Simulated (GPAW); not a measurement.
# Ta (Im-3m) in GPAW: equation of state with r2SCAN

Aim: the equation of state of Ta with r2SCAN.

Program: GPAW 26.7.0. These are calculated values, not measurements. Logs are shortened: lines on timing, memory, paths and dates and some standing lists are left out, and cuts for length are marked. The log counts tension as positive stress, the text compression.

## (1) The crystal as given

Symmetry: Im-3m, No. 229, cubic system. Conventional cell: a = 3.303 Å, b = 3.303 Å, c = 3.303 Å, α = 90.00°, β = 90.00°, γ = 90.00°. Ta (site symmetry m-3m) has 8 Ta at 2.86 Å as nearest neighbours.

## (2) Equation of state, r2SCAN

run.py

```python
from ase import Atoms
from ase.eos import EquationOfState
from ase.io import Trajectory
from ase.units import GPa
from gpaw import GPAW, PW

atoms = Atoms(['Ta'],
              cell=[[-1.65128, 1.65128, 1.65128],
                    [1.65128, -1.65128, 1.65128],
                    [1.65128, 1.65128, -1.65128]],
              scaled_positions=[[0.0, 0.0, 0.0]],
              pbc=True)

traj = Trajectory('eos.traj', 'w')
volumes, energies = [], []
for x in [0.94, 0.96, 0.98, 1.0, 1.02, 1.04, 1.06]:
    a = atoms.copy()
    a.set_cell(atoms.cell * x**(1 / 3), scale_atoms=True)
    calc = GPAW(mode=PW(600),
                xc='MGGA_X_R2SCAN+MGGA_C_R2SCAN',
                kpts={'size': (11, 11, 11), 'gamma': True},
                occupations={'name': 'fermi-dirac', 'width': 0.05},
                nbands=15,
                convergence={'density': 1e-05, 'energy': 1e-05},
                maxiter=150,
                txt=f'eos-{x:.2f}.txt')
    a.calc = calc
    energies.append(a.get_potential_energy(force_consistent=True))
    volumes.append(a.get_volume())
    p = -a.get_stress()[:3].mean() / GPa
    calc.write(f'eos-{x:.2f}.gpw')
    traj.write(a)
    print(f'{x:.2f} {volumes[-1]:10.4f} A^3 {energies[-1]:14.6f} eV {p:9.3f} GPa', flush=True)

v0, e0, B = EquationOfState(volumes, energies, eos='birchmurnaghan').fit()
print(f'V0 = {v0:.4f} A^3, E0 = {e0:.6f} eV, B0 = {B / GPa:.2f} GPa')
```

Potentials or basis: GPAW PAW data sets (gpaw-data 1.2.1), pw.

The run is started by

```bash
OMP_NUM_THREADS=1 python run.py
```

The program printed:

```text
__  _  _
 | _ |_)|_||  |
 |__||  | ||/\| - 26.7.0

Input parameters:
  mode=PW(ecut=600.0),
  convergence={'density': 1e-05, 'energy': 1e-05},
  kpts=MonkhorstPack(size=(11, 11, 11), gamma=True),
  maxiter=150,
  nbands=15,
  occupations=Occupations(name='fermi-dirac', width=0.05),
  xc=XC(name='MGGA_X_R2SCAN+MGGA_C_R2SCAN')

Diagonalizing LCAO Hamiltonian
Converting LCAO to pw mode

       Ta

Atoms  # Å, Bohr magnetons
|   | symbol |        x |        y |        z |    initial magnetic moments |
|---|--------|----------|----------|----------|-----------------------------|
| 0 |     Ta | 0.000000 | 0.000000 | 0.000000 | ( 0.0000,  0.0000,  0.0000) |

Unit cell  # Å
| periodic |         x |         y |         z |  lengths |     angles |
|----------|-----------|-----------|-----------|----------|------------|
|      yes | -1.617571 |  1.617571 |  1.617571 | 2.801715 | 109.471221 |
|      yes |  1.617571 | -1.617571 |  1.617571 | 2.801715 | 109.471221 |
|      yes |  1.617571 |  1.617571 | -1.617571 | 2.801715 | 109.471221 |

Number of symmetries: 48
Symmetry operations  # r_c * U_cc + t_c -> r_c
|    | kind |            matrix            |
|----|------|------------------------------|
|  0 |  σ   |  1, 1, 1,  0, 0,-1,  0,-1, 0 |
|  1 |  C4  |  1, 1, 1,  0, 0,-1, -1, 0, 0 |
|  2 |  C2  |  1, 1, 1,  0,-1, 0,  0, 0,-1 |
|  3 |  S6  |  1, 1, 1,  0,-1, 0, -1, 0, 0 |
|  4 |  S6  |  1, 1, 1, -1, 0, 0,  0, 0,-1 |
|  5 |  C4  |  1, 1, 1, -1, 0, 0,  0,-1, 0 |
|  6 |  E   |  1, 0, 0,  0, 1, 0,  0, 0, 1 |
|  7 |  σ   |  1, 0, 0,  0, 1, 0, -1,-1,-1 |
|  8 |  σ   |  1, 0, 0,  0, 0, 1,  0, 1, 0 |
|  9 |  C3  |  1, 0, 0,  0, 0, 1, -1,-1,-1 |
| 10 |  C3  |  1, 0, 0, -1,-1,-1,  0, 1, 0 |
| 11 |  σ   |  1, 0, 0, -1,-1,-1,  0, 0, 1 |
| 12 |  σ   |  0, 1, 0,  1, 0, 0,  0, 0, 1 |
| 13 |  C2  |  0, 1, 0,  1, 0, 0, -1,-1,-1 |
| 14 |  C3  |  0, 1, 0,  0, 0, 1,  1, 0, 0 |
| 15 |  S4  |  0, 1, 0,  0, 0, 1, -1,-1,-1 |
| 16 |  S4  |  0, 1, 0, -1,-1,-1,  1, 0, 0 |
| 17 |  C3  |  0, 1, 0, -1,-1,-1,  0, 0, 1 |
| 18 |  C3  |  0, 0, 1,  1, 0, 0,  0, 1, 0 |
| 19 |  S4  |  0, 0, 1,  1, 0, 0, -1,-1,-1 |
| 20 |  σ   |  0, 0, 1,  0, 1, 0,  1, 0, 0 |
| 21 |  C3  |  0, 0, 1,  0, 1, 0, -1,-1,-1 |
| 22 |  C2  |  0, 0, 1, -1,-1,-1,  1, 0, 0 |
| 23 |  S4  |  0, 0, 1, -1,-1,-1,  0, 1, 0 |
| 24 |  C4  |  0, 0,-1,  1, 1, 1,  0,-1, 0 |
| 25 |  σ   |  0, 0,-1,  1, 1, 1, -1, 0, 0 |
| 26 |  S6  |  0, 0,-1,  0,-1, 0,  1, 1, 1 |
| 27 |  C2  |  0, 0,-1,  0,-1, 0, -1, 0, 0 |
| 28 |  C4  |  0, 0,-1, -1, 0, 0,  1, 1, 1 |
| 29 |  S6  |  0, 0,-1, -1, 0, 0,  0,-1, 0 |
| 30 |  S6  |  0,-1, 0,  1, 1, 1,  0, 0,-1 |
| 31 |  C4  |  0,-1, 0,  1, 1, 1, -1, 0, 0 |
| 32 |  C4  |  0,-1, 0,  0, 0,-1,  1, 1, 1 |
| 33 |  S6  |  0,-1, 0,  0, 0,-1, -1, 0, 0 |
| 34 |  σ   |  0,-1, 0, -1, 0, 0,  1, 1, 1 |
| 35 |  C2  |  0,-1, 0, -1, 0, 0,  0, 0,-1 |
| 36 |  C2  | -1, 0, 0,  1, 1, 1,  0, 0,-1 |
| 37 |  S6  | -1, 0, 0,  1, 1, 1,  0,-1, 0 |
| 38 |  S6  | -1, 0, 0,  0, 0,-1,  1, 1, 1 |
| 39 |  C2  | -1, 0, 0,  0, 0,-1,  0,-1, 0 |
| 40 |  C2  | -1, 0, 0,  0,-1, 0,  1, 1, 1 |
| 41 |  i   | -1, 0, 0,  0,-1, 0,  0, 0,-1 |
| 42 |  S4  | -1,-1,-1,  1, 0, 0,  0, 1, 0 |
| 43 |  C3  | -1,-1,-1,  1, 0, 0,  0, 0, 1 |
| 44 |  C3  | -1,-1,-1,  0, 1, 0,  1, 0, 0 |
| 45 |  σ   | -1,-1,-1,  0, 1, 0,  0, 0, 1 |
| 46 |  S4  | -1,-1,-1,  0, 0, 1,  1, 0, 0 |
| 47 |  C2  | -1,-1,-1,  0, 0, 1,  0, 1, 0 |

BZ-sampling:
  Number of BZ points: 1331
  Number of IBZ points: 56

  Monkhorst-Pack size: [11, 11, 11]
  Monkhorst-Pack shift: [0, 0, 0]

K-points  # in reciprocal-cell coordinates
|     |                                coordinates |     weight |
|-----|--------------------------------------------|------------|
|   0 | (  0.00000000,   0.00000000,   0.00000000) | 0.00075131 |
|   1 | (  0.09090909,   0.00000000,   0.00000000) | 0.00901578 |
|   2 | (  0.09090909,   0.09090909,  -0.09090909) | 0.00450789 |
|   3 | (  0.18181818,   0.00000000,  -0.09090909) | 0.01803156 |
|   4 | (  0.18181818,   0.00000000,   0.00000000) | 0.00901578 |
|   5 | (  0.18181818,   0.09090909,  -0.09090909) | 0.01803156 |
|   6 | (  0.18181818,   0.18181818,  -0.18181818) | 0.00450789 |
|   7 | (  0.27272727,  -0.09090909,  -0.09090909) | 0.00601052 |
|   8 | (  0.27272727,   0.00000000,  -0.09090909) | 0.03606311 |
|   9 | (  0.27272727,   0.00000000,   0.00000000) | 0.00901578 |
| ... |                                            |            |
|  55 | (  0.45454545,   0.45454545,   0.45454545) | 0.00601052 |

Plane wave coefficients: 577
Cutoff: 600.0 eV

Spin-components: 1 (collinear spins)
Bands:           15
Projectors:      6
Spin-degeneracy: 2
Datatype:        complex128

Parallelization:
  kpt:    1
  domain: 1
  band:   1

Density:
  Valence electrons: 13.0
  Components: 1
  Grid points: [16 16 16]
  Charge: 0.0  # |e|

Potential:
  Grid points: [16 16 16]

species:
  Ta:
    name:    Tantalum
    Z:       73.0
    valence: 13
    core:    60
    charge:  0.0  # [|e|]
    compensation charges:
      type: gauss
      rc: 0.42  # [Å]
      lmax: 2
    cutoffs:
      filter: 2.36  # [Å]
      core: 3.45  # [Å]
    projectors
    | kind |    occ | energy [eV] | rcut [Å] |
    |------|--------|-------------|----------|
    |   5s |  2.000 |     -72.790 |    1.365 |
    |   6s |  2.000 |      -5.429 |    1.365 |
    |   5p |  6.000 |     -39.427 |    1.349 |
    |   6p |  0.000 |      -1.396 |    1.349 |
    |   5d |  3.000 |      -3.603 |    1.307 |
    |    d |        |      23.609 |    1.307 |

    Using partial waves for Ta as LCAO basis

Reference energy: -424172.441401  # eV

eigensolver:
  PPCG
  Converge bands: occupied
  niter=2

density mixing:
  MSR1-Mixer
  Pratt-step length: 0.05
  Maximum mixing coefficient: 0.75
  Old densities: 10
  SVD Regularization: 0.005
  Good broyden scale: 1.0
  Trust region scale: 1.0
  Backstep threshold: 4.0
  History deletion threshold: 6.0
  Fourier metric: weight=20.0, sigma=0.015

occupation numbers:
  Fermi-Dirac:
    width: 0.0500  # eV

poisson solver:
  ecut: 4800.0  # eV

xc functional:
  name: MGGA_X_R2SCAN+MGGA_C_R2SCAN with 2 nearest neighbor stencil

convergence criteria:
[... 6 lines left out ...]
|iter     | |      energy | eigst |  dens |
|---------|-|-------------|-------|-------|
|iter:   1| |  -24.994074 | -0.06 |       |
|iter:   2| |  -23.110374 | -1.89 | -1.35 |
|iter:   3| |  -23.092523 | -2.20 | -1.39 |
|iter:   4| |  -23.100001 | -2.51 | -1.75 |
|iter:   5| |  -23.102507 | -3.94 | -2.38 |
|iter:   6| |  -23.103047 | -4.40 | -2.70 |
|iter:   7| |  -23.103048 | -6.60 | -3.43 |
|iter:   8| |  -23.103048c| -7.48c| -3.93 |
|iter:   9| |  -23.103048c| -8.11c| -5.09c|

Converged in 9 steps
Energy contributions relative to reference atoms: (reference = -424172.441401)

Energy contributions:
  Kinetic:          23.348232
  Coulomb:         -22.006029
  Zero:             -0.280339
  External:          0.000000
  Xc:              -24.161741
  Entropy:          -0.006341
  Spinorbit:         0.000000
  ----------------------------
  Free energy:     -23.106218
  Extrapolated:    -23.103048

dipole moment: (-5.792037, -5.792037, -5.792037)  # |e|*Ang

Fermi level: 12.551
Eigenvalues  # (at kpt = [0.000, 0.000, 0.000])
| band index |      eig [eV] | occ [0-2] |
|------------|---------------|-----------|
|          0 |       -56.113 |     2.000 |
|          1 |       -21.457 |     2.000 |
|          2 |       -21.457 |     2.000 |
|          3 |       -21.457 |     2.000 |
|          4 |         4.097 |     2.000 |
|          5 |        13.393 |     0.000 |
|          6 |        13.393 |     0.000 |
|          7 |        13.393 |     0.000 |
|          8 |        17.074 |     0.000 |
|          9 |        17.074 |     0.000 |
|         10 |        28.510 |     0.000 |
|         11 |        28.510 |     0.000 |
|         12 |        28.510 |     0.000 |
|        ... |               |           |
|         14 |        40.707 |     0.000 |

No gap
No difference between direct/indirect transitions

Stress tensor  # eV/Ang^3
|         x |         y |         z |
|-----------|-----------|-----------|
| -0.096005 | -0.000000 | -0.000000 |
| -0.000000 | -0.096005 |  0.000000 |
| -0.000000 |  0.000000 | -0.096005 |

# Writing to eos-0.94.gpw (mode='')
```

Run time: 3.2 min. Hardware: 1 thread of Arm Neoverse V2, shared host; peak memory 0.85 GiB.

What came out:

```yaml
Equilibrium_volume: "18.12 Å³/atom (rough: see the caveat)"
Bulk_modulus: 200 GPa (rough)
```

Energy against volume, from the lowest point:
```
volume (Å³/atom)  energy (meV/atom)
          16.930              53.85
          17.290              25.23
          17.650               7.50
          18.010               0.00
          18.371               1.63
          18.731              11.62
          19.091              29.30
```

Caveat: the PAW data sets were made with another functional, which shifts forces and pressure a little.
